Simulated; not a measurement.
# Zr2SN2: a relaxation, part 3 of 3

Aim: relax the cell and atoms of Zr2SN2.

DFT PBE, scalar-relativistic, plane waves, PAW.

**4. Relaxing cell and atoms**

input.yaml reads:

```yaml
crystal:
  lattice:
    - [3.6236157698, 0.0, 0.0]
    - [-1.8118078849, 3.1381433102, 0.0]
    - [0.0, 0.0, 12.8828924629]
  atoms:
    - { symbol: Zr, position: [0.3333333333, 0.6666666667, 0.8976647764] }
    - { symbol: Zr, position: [0.6666666667, 0.3333333333, 0.3976647764] }
    - { symbol: Zr, position: [0.3333333333, 0.6666666667, 0.6023352236] }
    - { symbol: Zr, position: [0.6666666667, 0.3333333333, 0.1023352236] }
    - { symbol: S, position: [0.0, 0.0, 0.25] }
    - { symbol: S, position: [0.0, 0.0, 0.75] }
    - { symbol: "N", position: [0.3333333333, 0.6666666667, 0.0681720333] }
    - { symbol: "N", position: [0.6666666667, 0.3333333333, 0.5681720333] }
    - { symbol: "N", position: [0.3333333333, 0.6666666667, 0.4318279667] }
    - { symbol: "N", position: [0.6666666667, 0.3333333333, 0.9318279667] }
basis:
  ecutwfc: 420
kpoints:
  mp_grid: { grid: [12, 12, 2] }
hamiltonian:
  xc: pbe
scf:
  occupations: { method: gaussian, width: 0.02 }
output:
  forces: true
  stress: true
  eigenvalues: true
relax:
  adjacent_minimum: "off"
  f_tol: 0.005
  max_steps: 80
  cell: { stress_tol: 0.05 }
```

On the command line:

```sh
> dft run input.yaml --threads 4 --pin off --max-ram 2560MiB --backend cpu --events-out ev --progress --plain --runs-dir out
```

The log of the run:

```text
[... 10 set-up lines as earlier in the session ...]
Crystal: 10 atoms, lattice volume = 146.497 Å³
Basis set: ecut = 420 eV, 2803 PW (Γ), exchange–correlation on 50×50×180 points (8 copies of the dense FFT grid, shifted against one another)
Bands: 50, of which v1, the nominal top of the filled ones, is band 40 counted from 1 (39 counted from 0)
[... 2 set-up lines as earlier in the session ...]
k-points: 38 of 288
[... 10 set-up lines as earlier in the session ...]
SCF iter   1: F=—  HF=-20092.580341 eV  |F-HF|=—  |Δ(HF+E_count)|=         —  Δρ=3.16e-3  dr2=1.27e-2  ethr=1.77e-3  ⟨swp⟩=6.6  Hψ=7546  notcnv=0  defer=1
preconditioner: auto → Resta (q_TF=auto, 2.467 Å⁻¹)  ε∞=7.1  [insulator: Δε(μ)=0.622 eV  Ē_g=8.636 eV  σ=0.020 eV  W_gap=1.00  n_scr=40 (ndim 8)  ℏωp=21.3 eV  f_vac=0.000  D(μ)=0.00/eV (n_scr^D=0)  ε∞_Penn≈7.1]
SCF iter   2: F=—  HF=-20092.580835 eV  |F-HF|=—  |Δ(HF+E_count)|=   4.94e-4  Δρ=1.68e-3  dr2=2.27e-3  ethr=1.59e-5  ⟨swp⟩=2.2  Hψ=3983  notcnv=0  defer=106
SCF iter   3: F=—  HF=-20092.582598 eV  |F-HF|=—  |Δ(HF+E_count)|=   1.76e-3  Δρ=5.80e-4  dr2=4.38e-4  ethr=2.83e-6  ⟨swp⟩=2.0  Hψ=2659  notcnv=0  defer=106
SCF iter   4: F=—  HF=-20092.582721 eV  |F-HF|=—  |Δ(HF+E_count)|=   1.22e-4  Δρ=1.88e-4  dr2=4.46e-5  ethr=5.48e-7  ⟨swp⟩=2.0  Hψ=2693  notcnv=0  defer=106
SCF iter   5: F=—  HF=-20092.582754 eV  |F-HF|=—  |Δ(HF+E_count)|=   3.37e-5  Δρ=4.27e-5  dr2=2.94e-6  ethr=5.57e-8  ⟨swp⟩=2.0  Hψ=2554  notcnv=0  defer=106
SCF iter   6: F=-20092.582756 eV  HF=-20092.582756 eV  |F-HF|=1.05e-7  |Δ(HF+E_count)|=   1.67e-6  Δρ=7.80e-6  dr2=8.76e-8  ethr=1.25e-10  ⟨swp⟩=8.9  Hψ=8877  notcnv=0
SCF 1 converged in 6 iterations: F = -20092.582756 eV  dr2 = 8.76e-8
relax step   1: F+E_penalty+E_count = -20092.58275611 eV  Δ(F+E_penalty+E_count) = +0.000e0 eV  max|allowed force component| = 2.841e-2 eV/Å  Δτ_max = 0.0000 Å  P = +0.223 GPa  Ω = 146.497 Å³  (6 SCF iters, dr2 threshold 1.00e-7 eV, accepted)
Crystal: 10 atoms, lattice volume = 146.983 Å³
Basis set: ecut = 420 eV, 2839 PW (Γ), exchange–correlation on 50×50×180 points (8 copies of the dense FFT grid, shifted against one another)
[... 2 set-up lines as earlier in the session ...]
iter 1 solved again at ethr=4.54e-7 eV; its pass at ethr=3.10e-3 eV (dr2=3.63e-4 eV) is discarded
SCF iter   1: F=—  HF=-20092.582091 eV  |F-HF|=—  |Δ(HF+E_count)|=         —  Δρ=4.68e-4  dr2=3.51e-4  ethr=4.54e-7  ⟨swp⟩=2.9  Hψ=8191  notcnv=0
preconditioner: auto → Resta (q_TF=auto, 2.465 Å⁻¹)  ε∞=7.1  [insulator: Δε(μ)=0.606 eV  Ē_g=8.616 eV  σ=0.020 eV  W_gap=1.00  n_scr=40 (ndim 8)  ℏωp=21.2 eV  f_vac=0.000  D(μ)=0.00/eV (n_scr^D=0)  ε∞_Penn≈7.1]
SCF iter   2: F=—  HF=-20092.582016 eV  |F-HF|=—  |Δ(HF+E_count)|=   7.56e-5  Δρ=2.50e-4  dr2=9.50e-5  ethr=4.38e-7  ⟨swp⟩=2.0  Hψ=2449  notcnv=0
SCF iter   3: F=—  HF=-20092.582021 eV  |F-HF|=—  |Δ(HF+E_count)|=   5.14e-6  Δρ=1.17e-4  dr2=2.73e-5  ethr=1.19e-7  ⟨swp⟩=2.0  Hψ=2711  notcnv=0
SCF iter   4: F=—  HF=-20092.582016 eV  |F-HF|=—  |Δ(HF+E_count)|=   4.27e-6  Δρ=3.15e-5  dr2=2.02e-6  ethr=3.42e-8  ⟨swp⟩=2.0  Hψ=2811  notcnv=0
SCF iter   5: F=-20092.582017 eV  HF=-20092.582017 eV  |F-HF|=2.94e-8  |Δ(HF+E_count)|=   3.75e-7  Δρ=7.84e-6  dr2=1.29e-7  ethr=3.53e-10  ⟨swp⟩=3.8  Hψ=7918  notcnv=0
SCF 2 converged in 5 iterations: F = -20092.582017 eV  dr2 = 1.29e-7
relax step   2: F+E_penalty+E_count = -20092.58201687 eV  Δ(F+E_penalty+E_count) = +7.392e-4 eV  max|allowed force component| = 2.509e-2 eV/Å  Δτ_max = 0.0036 Å  P = -0.206 GPa  Ω = 146.983 Å³  energy of the carried Pulay correction = -7.793e-4 eV  (5 SCF iters, dr2 threshold 2.82e-7 eV, accepted)
Crystal: 10 atoms, lattice volume = 146.794 Å³
Basis set: ecut = 420 eV, 2815 PW (Γ), exchange–correlation on 50×50×180 points (8 copies of the dense FFT grid, shifted against one another)
iter 1 solved again at ethr=9.46e-8 eV; its pass at ethr=3.10e-3 eV (dr2=7.57e-5 eV) is discarded
SCF iter   1: F=—  HF=-20092.582779 eV  |F-HF|=—  |Δ(HF+E_count)|=         —  Δρ=2.89e-4  dr2=9.37e-5  ethr=9.46e-8  ⟨swp⟩=3.2  Hψ=9107  notcnv=0
preconditioner: auto → Resta (q_TF=auto, 2.466 Å⁻¹)  ε∞=7.1  [insulator: Δε(μ)=0.612 eV  Ē_g=8.619 eV  σ=0.020 eV  W_gap=1.00  n_scr=40 (ndim 8)  ℏωp=21.2 eV  f_vac=0.000  D(μ)=0.00/eV (n_scr^D=0)  ε∞_Penn≈7.1]
SCF iter   2: F=—  HF=-20092.582788 eV  |F-HF|=—  |Δ(HF+E_count)|=   9.78e-6  Δρ=1.59e-4  dr2=2.91e-5  ethr=9.46e-8  ⟨swp⟩=2.2  Hψ=2549  notcnv=0
SCF iter   3: F=—  HF=-20092.582785 eV  |F-HF|=—  |Δ(HF+E_count)|=   2.91e-6  Δρ=5.69e-5  dr2=4.93e-6  ethr=3.64e-8  ⟨swp⟩=2.0  Hψ=2479  notcnv=0
SCF iter   4: F=—  HF=-20092.582785 eV  |F-HF|=—  |Δ(HF+E_count)|=   5.84e-7  Δρ=1.74e-5  dr2=7.09e-7  ethr=6.16e-9  ⟨swp⟩=2.0  Hψ=2812  notcnv=0
SCF iter   5: F=-20092.582785 eV  HF=-20092.582785 eV  |F-HF|=1.11e-8  |Δ(HF+E_count)|=   2.58e-8  Δρ=5.67e-6  dr2=6.60e-8  ethr=7.15e-10  ⟨swp⟩=4.9  Hψ=6083  notcnv=0
SCF 3 converged in 5 iterations: F = -20092.582785 eV  dr2 = 6.60e-8
relax step   3: F+E_penalty+E_count = -20092.58278491 eV  Δ(F+E_penalty+E_count) = -7.680e-4 eV  max|allowed force component| = 1.746e-2 eV/Å  Δτ_max = 0.0021 Å  P = -0.092 GPa  Ω = 146.794 Å³  energy of the carried Pulay correction = -4.761e-4 eV  (5 SCF iters, dr2 threshold 5.72e-7 eV, accepted)
Crystal: 10 atoms, lattice volume = 146.680 Å³
iter 1 solved again at ethr=1.47e-7 eV; its pass at ethr=3.10e-3 eV (dr2=1.18e-4 eV) is discarded
SCF iter   1: F=—  HF=-20092.582981 eV  |F-HF|=—  |Δ(HF+E_count)|=         —  Δρ=2.31e-4  dr2=1.02e-4  ethr=1.47e-7  ⟨swp⟩=1.8  Hψ=6776  notcnv=0
preconditioner: auto → Resta (q_TF=auto, 2.466 Å⁻¹)  ε∞=7.1  [insulator: Δε(μ)=0.612 eV  Ē_g=8.627 eV  σ=0.020 eV  W_gap=1.00  n_scr=40 (ndim 8)  ℏωp=21.2 eV  f_vac=0.000  D(μ)=0.00/eV (n_scr^D=0)  ε∞_Penn≈7.1]
SCF iter   2: F=—  HF=-20092.582962 eV  |F-HF|=—  |Δ(HF+E_count)|=   1.82e-5  Δρ=7.08e-5  dr2=7.44e-6  ethr=1.27e-7  ⟨swp⟩=2.0  Hψ=2812  notcnv=0
SCF iter   3: F=—  HF=-20092.582982 eV  |F-HF|=—  |Δ(HF+E_count)|=   1.96e-5  Δρ=3.50e-5  dr2=2.23e-6  ethr=9.30e-9  ⟨swp⟩=2.0  Hψ=2561  notcnv=0
SCF iter   4: F=—  HF=-20092.582982 eV  |F-HF|=—  |Δ(HF+E_count)|=   2.88e-7  Δρ=7.54e-6  dr2=8.96e-8  ethr=2.79e-9  ⟨swp⟩=2.0  Hψ=2598  notcnv=0
SCF iter   5: F=-20092.582982 eV  HF=-20092.582982 eV  |F-HF|=4.31e-9  |Δ(HF+E_count)|=   4.27e-8  Δρ=2.16e-6  dr2=9.02e-9  ethr=3.20e-11  ⟨swp⟩=4.6  Hψ=6754  notcnv=0
SCF 4 converged in 5 iterations: F = -20092.582982 eV  dr2 = 9.02e-9
relax step   4: F+E_penalty+E_count = -20092.58298179 eV  Δ(F+E_penalty+E_count) = -1.969e-4 eV  max|allowed force component| = 1.083e-2 eV/Å  Δτ_max = 0.0009 Å  P = +0.087 GPa  Ω = 146.680 Å³  energy of the carried Pulay correction = -2.937e-4 eV  (5 SCF iters, dr2 threshold 2.56e-8 eV, accepted)
Crystal: 10 atoms, lattice volume = 146.740 Å³
iter 1 solved again at ethr=2.77e-8 eV; its pass at ethr=3.10e-3 eV (dr2=2.22e-5 eV) is discarded
SCF iter   1: F=—  HF=-20092.582887 eV  |F-HF|=—  |Δ(HF+E_count)|=         —  Δρ=9.84e-5  dr2=1.91e-5  ethr=2.77e-8  ⟨swp⟩=1.9  Hψ=6824  notcnv=0
preconditioner: auto → Resta (q_TF=auto, 2.466 Å⁻¹)  ε∞=7.1  [insulator: Δε(μ)=0.610 eV  Ē_g=8.623 eV  σ=0.020 eV  W_gap=1.00  n_scr=40 (ndim 8)  ℏωp=21.2 eV  f_vac=0.000  D(μ)=0.00/eV (n_scr^D=0)  ε∞_Penn≈7.1]
SCF iter   2: F=—  HF=-20092.582909 eV  |F-HF|=—  |Δ(HF+E_count)|=   2.18e-5  Δρ=2.97e-5  dr2=1.37e-6  ethr=2.39e-8  ⟨swp⟩=2.0  Hψ=2812  notcnv=0
SCF iter   3: F=—  HF=-20092.582908 eV  |F-HF|=—  |Δ(HF+E_count)|=   2.58e-7  Δρ=1.40e-5  dr2=4.03e-7  ethr=1.72e-9  ⟨swp⟩=2.0  Hψ=2462  notcnv=0
SCF iter   4: F=—  HF=-20092.582908 eV  |F-HF|=—  |Δ(HF+E_count)|=   5.39e-8  Δρ=6.49e-6  dr2=1.06e-7  ethr=5.04e-10  ⟨swp⟩=1.5  Hψ=2233  notcnv=0
SCF iter   5: F=-20092.582908 eV  HF=-20092.582908 eV  |F-HF|=7.46e-10  |Δ(HF+E_count)|=   1.40e-8  Δρ=1.55e-6  dr2=5.71e-9  ethr=2.55e-11  ⟨swp⟩=2.9  Hψ=6658  notcnv=0
SCF 5 converged in 5 iterations: F = -20092.582908 eV  dr2 = 5.71e-9
relax step   5: F+E_penalty+E_count = -20092.58290831 eV  Δ(F+E_penalty+E_count) = +7.348e-5 eV  max|allowed force component| = 5.143e-4 eV/Å  Δτ_max = 0.0003 Å  P = +0.002 GPa  Ω = 146.740 Å³  energy of the carried Pulay correction = -3.899e-4 eV  (5 SCF iters, dr2 threshold 2.04e-8 eV, accepted)
[... 1 set-up line as earlier in the session ...]
iter 1 solved again at ethr=4.97e-9 eV; its pass at ethr=3.10e-3 eV (dr2=3.98e-6 eV) is discarded
SCF iter   1: F=—  HF=-20092.583260 eV  |F-HF|=—  |Δ(HF+E_count)|=         —  Δρ=9.77e-6  dr2=1.76e-8  ethr=4.97e-9  ⟨swp⟩=4.2  Hψ=13496  notcnv=0
preconditioner: auto → Resta (q_TF=auto, 2.466 Å⁻¹)  ε∞=7.1  [insulator: Δε(μ)=0.611 eV  Ē_g=8.623 eV  σ=0.020 eV  W_gap=1.00  n_scr=40 (ndim 8)  ℏωp=21.2 eV  f_vac=0.000  D(μ)=0.00/eV (n_scr^D=0)  ε∞_Penn≈7.1]
SCF iter   2: F=—  HF=-20092.583284 eV  |F-HF|=—  |Δ(HF+E_count)|=   2.43e-5  Δρ=4.88e-6  dr2=6.35e-9  ethr=2.21e-11  ⟨swp⟩=3.0  Hψ=3921  notcnv=0
SCF iter   3: F=—  HF=-20092.583284 eV  |F-HF|=—  |Δ(HF+E_count)|=   7.89e-8  Δρ=1.43e-6  dr2=1.69e-9  ethr=7.93e-12  ⟨swp⟩=2.0  Hψ=2812  notcnv=0
SCF iter   4: F=—  HF=-20092.583284 eV  |F-HF|=—  |Δ(HF+E_count)|=   4.94e-9  Δρ=6.10e-7  dr2=5.12e-10  ethr=2.11e-12  ⟨swp⟩=2.0  Hψ=2812  notcnv=0
SCF iter   5: F=-20092.583284 eV  HF=-20092.583284 eV  |F-HF|=1.31e-10  |Δ(HF+E_count)|=  9.46e-11  Δρ=2.59e-7  dr2=6.42e-11  ethr=1.00e-12  ⟨swp⟩=3.1  Hψ=6500  notcnv=0
SCF 6 converged in 5 iterations: F = -20092.583284 eV  dr2 = 6.42e-11
relax step   6: F+E_penalty+E_count = -20092.58328403 eV  Δ(F+E_penalty+E_count) = -3.757e-4 eV  max|allowed force component| = 5.520e-4 eV/Å  Δτ_max = 0.0000 Å  P = +0.006 GPa  Ω = 146.740 Å³  stress off target by 7.85e-3 GPa  SCF on the basis re-selected at this cell (its energy is not comparable with the rows above)  (5 SCF iters)
basis re-selected at this cell: Δ(F+E_penalty+E_count) = -3.757e-4 eV, ΔP = +0.004 GPa vs the last step (what re-selecting the basis moved, of the pressure what is left beyond the Pulay correction that the steps carried, after the strain that the cell walked since its last selection, with what the two solves' SCF thresholds leave and, on support functions, any second-order correction that the steps lacked; it is no measure of the basis error at this ecutwfc). This SCF's stress stands 7.85e-3 GPa from its target on what of the cell is left free (relax.cell.stress_tol is 5.00e-2 GPa) and its largest allowed force component is 5.52e-4 eV/Å (relax.f_tol is 5.00e-3 eV/Å): within both
SCF converged after 5 iterations
Free energy (F): -20092.583284 eV
Harris-Foulkes:  -20092.583284 eV  (|F-HF|=1.31e-10)
Internal energy: -20092.583284 eV  (E = F + TS)
E sigma→0 (E₀):  -20092.583284 eV
Fermi energy:    12.603904 eV
--- Per-component energies (eV) ---
  E_band       = -325.635224
  E_kinetic    = 2077.345504
  E_local      = -3837.393933  (includes V_loc(G=0)·N_el)
  E_nonlocal   = 547.991951
  E_hartree    = 1271.659164
  E_xc         = -1089.430336
  E_vxc        = -1254.895170  (∫ρ·V_xc dr)
  E_paw        = -13521.448865  (= ΣΔE_a)
  E_vpaw       = -402.002589  (= ΣTr[D̂ρ^β])
  E_aug_tail   = 0.000494  (compensation charges beyond the density's cutoff)
  E_ewald      = -5541.307263
  E_smearing   = -0.000000  (= −TS)
  E_closure    = -0.000000  (closes the sum)
  Σ components = -20092.583284   (vs F -20092.583284, Δ=0.00e0)
--- Forces (eV/Å), atoms counted from 1 ---
  atom   1  Zr     0.00000000    -0.00000000     0.00055200
  atom   2  Zr     0.00000000     0.00000000     0.00055200
  atom   3  Zr    -0.00000000    -0.00000000    -0.00055200
  atom   4  Zr    -0.00000000     0.00000000    -0.00055200
  atom   5  S     -0.00000000     0.00000000     0.00000000
  atom   6  S     -0.00000000    -0.00000000     0.00000000
  atom   7  N     -0.00000000    -0.00000000     0.00032957
  atom   8  N      0.00000000     0.00000000     0.00032957
  atom   9  N     -0.00000000    -0.00000000    -0.00032957
  atom  10  N      0.00000000     0.00000000    -0.00032957
  max |Σ_I F_I| component: 1.16e-16 eV/Å
--- Stress (GPa, compression-positive) ---
        0.007852       0.000000       0.000000
       -0.000000       0.007852       0.000000
        0.000000       0.000000       0.001098
  P = ⅓ Tr σ = 0.0056 GPa (0.056 kbar)
--- Band table (eV; the first three rows and the last of 38) ---
  k-point 0: bands = ["-36.6101", "-36.6073", "-36.5601", "-36.5573", "-14.9651", "-14.9061", "-14.5770", "-14.5770", "-14.5724", "-14.5724", "-14.5422", "-14.5000", "-14.5000", "-14.4953", "-14.4953", "-14.4768", "-2.1905", "-1.8031", "-1.4938", "-1.1991", "-0.1541", "0.0499", "7.5864", "7.6500", "7.6500", "7.8589", "7.8589", "8.1146", "8.1382", "8.2063", "8.2063", "8.4124", "8.4124", "9.8527", "11.0583", "11.2523", "11.2523", "11.4954", "11.4954", "12.2987", "14.0949", "14.0949", "14.3340", "14.5915", "14.5915", "14.5934", "15.3138", "15.3138", "15.3190", "15.3190"]
  k-point 1: bands = ["-36.6087", "-36.6087", "-36.5587", "-36.5587", "-14.9378", "-14.9378", "-14.5748", "-14.5748", "-14.5748", "-14.5748", "-14.5072", "-14.5072", "-14.4976", "-14.4976", "-14.4976", "-14.4976", "-2.0447", "-2.0447", "-1.2976", "-1.2976", "-0.0536", "-0.0536", "7.6814", "7.6814", "7.7354", "7.7354", "7.7354", "7.7354", "8.3282", "8.3282", "8.3282", "8.3282", "9.0413", "9.0413", "11.3699", "11.3699", "11.3699", "11.3699", "11.7788", "11.7788", "14.2970", "14.2970", "14.2970", "14.2970", "14.4411", "14.4411", "15.3867", "15.3867", "15.3867", "15.3867"]
  k-point 2: bands = ["-36.6076", "-36.6048", "-36.5591", "-36.5563", "-14.9604", "-14.9035", "-14.6212", "-14.6077", "-14.5840", "-14.5794", "-14.5282", "-14.5219", "-14.5161", "-14.5041", "-14.4993", "-14.4710", "-2.1080", "-1.7420", "-1.4215", "-1.1525", "-0.1606", "0.0447", "7.4313", "7.5580", "7.6829", "7.7115", "7.9115", "8.0787", "8.2236", "8.2739", "8.3153", "8.5317", "8.6536", "10.0430", "10.5178", "10.9713", "11.0843", "11.4182", "11.5437", "12.1100", "14.2552", "14.2574", "14.4827", "14.4988", "14.5974", "14.8459", "15.2061", "15.3476", "15.4457", "15.5334"]
  k-point 37: bands = ["-36.5558", "-36.5558", "-36.5532", "-36.5532", "-14.9607", "-14.9607", "-14.9545", "-14.9545", "-14.8103", "-14.8103", "-14.6748", "-14.6748", "-14.5860", "-14.5860", "-14.5496", "-14.5496", "-0.7145", "-0.7145", "-0.7128", "-0.7128", "0.2142", "0.2142", "7.3583", "7.3583", "7.8027", "7.8027", "8.0609", "8.0609", "8.5232", "8.5232", "9.2737", "9.2737", "9.3318", "9.3318", "9.6412", "9.6412", "10.5468", "10.5468", "11.2130", "11.2130", "13.1630", "13.1630", "14.4353", "14.4353", "15.3256", "15.3256", "15.9971", "15.9971", "16.8694", "16.8694"]
--- Relaxed structure (5 steps of the walk, 5 accepted, 1 SCFs on fresh bases) ---
  F+E_penalty+E_count = -20092.58328403 eV   max|allowed force component| = 5.520e-4 eV/Å   (the final SCF, on the basis selected at the relaxed cell)
  cell:  # Å, volume = 146.7399 Å³
    - [3.627328541917298, 0.0, 0.0]
    - [-1.813664270958649, 3.1413586651727465, 0.0]
    - [0.0, 0.0, 12.87786198035705]
  atoms:
    - { symbol: Zr, position: [0.3333333333333333, 0.6666666666666666, 0.8978291318020782] }
    - { symbol: Zr, position: [0.6666666666666667, 0.3333333333333333, 0.39782913180207824] }
    - { symbol: Zr, position: [0.3333333333333333, 0.6666666666666666, 0.6021708681979219] }
    - { symbol: Zr, position: [0.6666666666666667, 0.3333333333333333, 0.1021708681979218] }
    - { symbol: S, position: [-2.0949975060388333e-33, -4.028664445499722e-33, 0.25] }
    - { symbol: S, position: [1.4485065561753876e-33, 3.9087340367314734e-33, 0.75] }
    - { symbol: N, position: [0.3333333333333333, 0.6666666666666666, 0.06801648809425138] }
    - { symbol: N, position: [0.6666666666666667, 0.3333333333333333, 0.5680164880942514] }
    - { symbol: N, position: [0.3333333333333333, 0.6666666666666666, 0.4319835119057487] }
    - { symbol: N, position: [0.6666666666666667, 0.3333333333333333, 0.9319835119057488] }
```

It took 21 s on 4 threads of Intel Xeon at 2.30GHz, shared host; peak memory 0.74 GiB.

The steps of the relaxation:

| step | E - E(step 1) (eV/cell) | largest force component (eV/Å) | pressure (GPa) | volume (Å³) |
| --- | --- | --- | --- | --- |
| 1 | 0.0000 | 0.0284 | 0.22 | 146.50 |
| 2 | 0.0007 | 0.0251 | -0.21 | 146.98 |
| 3 | 0.0000 | 0.0175 | -0.09 | 146.79 |
| 4 | -0.0002 | 0.0108 | 0.09 | 146.68 |
| 5 | -0.0002 | 0.0005 | 0.00 | 146.74 |
| 6 | -0.0005 | 0.0006 | 0.01 | 146.74 |

Step 1 is the start. Step 6 repeats the geometry before it on a plane-wave basis chosen anew for that cell, so its energy need not be comparable with the rows above.

|  | before | after | change |
| --- | --- | --- | --- |
| a (Å) | 3.624 | 3.627 | +0.1 % |
| b (Å) | 3.624 | 3.627 | +0.1 % |
| c (Å) | 12.883 | 12.878 | 0.0 % |
| volume (Å³/atom) | 14.65 | 14.67 | +0.2 % |
| shortest distance (Å) | 2.138 | 2.140 | +0.1 % |
| space group (0.01 Å) | P6_3/mmc | P6_3/mmc | same |

Forces and stress were held to the start's 24 operations: a distortion of lower symmetry was not tested.

**5. Variant: accuracy high, ecutwfc left out**

input.yaml reads:

```yaml
crystal:
  lattice:
    - [3.6273285419, 0.0, 0.0]
    - [-1.813664271, 3.1413586652, 0.0]
    - [0.0, 0.0, 12.8778619804]
  atoms:
    - { symbol: Zr, position: [0.3333333333, 0.6666666667, 0.8978291318] }
    - { symbol: Zr, position: [0.6666666667, 0.3333333333, 0.3978291318] }
    - { symbol: Zr, position: [0.3333333333, 0.6666666667, 0.6021708682] }
    - { symbol: Zr, position: [0.6666666667, 0.3333333333, 0.1021708682] }
    - { symbol: S, position: [0.0, 0.0, 0.25] }
    - { symbol: S, position: [0.0, 0.0, 0.75] }
    - { symbol: "N", position: [0.3333333333, 0.6666666667, 0.0680164881] }
    - { symbol: "N", position: [0.6666666667, 0.3333333333, 0.5680164881] }
    - { symbol: "N", position: [0.3333333333, 0.6666666667, 0.4319835119] }
    - { symbol: "N", position: [0.6666666667, 0.3333333333, 0.9319835119] }
kpoints:
  mp_grid: { grid: [12, 12, 2] }
hamiltonian:
  xc: pbe
scf:
  occupations: { method: gaussian, width: 0.02 }
output:
  forces: true
  eigenvalues: true
  stress: true
accuracy: high
```

On the command line:

```sh
> dft run input.yaml --threads 4 --pin off --max-ram 2560MiB --backend cpu --events-out ev --progress --plain --runs-dir out
```

The log of the run, shortened:

```text
[...]
[... 5 set-up lines as earlier in the session ...]
[...]
Crystal: 10 atoms, lattice volume = 146.740 Å³
[...]
  atom   5  S     -0.00000000     0.00000000     0.00000000
  atom   6  S      0.00000000    -0.00000000    -0.00000000
  atom   7  N      0.00000000    -0.00000000     0.00032889
  atom   8  N     -0.00000000     0.00000000     0.00032889
[...]
--- Stress (GPa, compression-positive) ---
        0.007853       0.000000      -0.000000
        0.000000       0.007853       0.000000
       -0.000000       0.000000       0.001096
  P = ⅓ Tr σ = 0.0056 GPa (0.056 kbar)
--- Band table (eV; the first three rows and the last of 38) ---
[...]
```

Wall time 4.4 s (4 threads of Intel Xeon at 2.30GHz, shared host); peak memory 0.73 GiB.

| run | ending | energy change | pressure (GPa) | gap (eV) | force (eV/Å) | cycles | time |
| --- | --- | --- | --- | --- | --- | --- | --- |
| step 4 | converged | 0 | 0.0 | 0.61 | 0.00 | - | 21 s |
| variant | converged | 0.0 meV/atom | 0.0 | 0.61 | 0.00 | 9 | 4.4 s |

The changed input (accuracy level) leaves the energy the same to the digits printed.

**6. What came out**

What follows sums up all 3 parts. Changes of volume or cell count from the first structure of part 1.

| quantity | value |
| --- | --- |
| relaxed cell | a = 3.627 Å, b = 3.627 Å, c = 12.878 Å, α = 90.00°, β = 90.00°, γ = 120.00° |
| space group (0.01 Å) | P6_3/mmc (No. 194) |
| volume | 14.67 Å³/atom |
| formation energy (elements from runs with the same settings, not shown) | -1.71 eV/atom |
| gap on the mesh | 0.61 eV |
| step 5, run with accuracy high, ecutwfc left out (against step 4) | 0.0 meV/atom |

The cell grew by 1.4 % in volume on relaxing. PBE usually gives cells somewhat too large.

These are semilocal Kohn-Sham gaps, which aren't the measured quantity. Such gaps usually fall short of the measured ones.
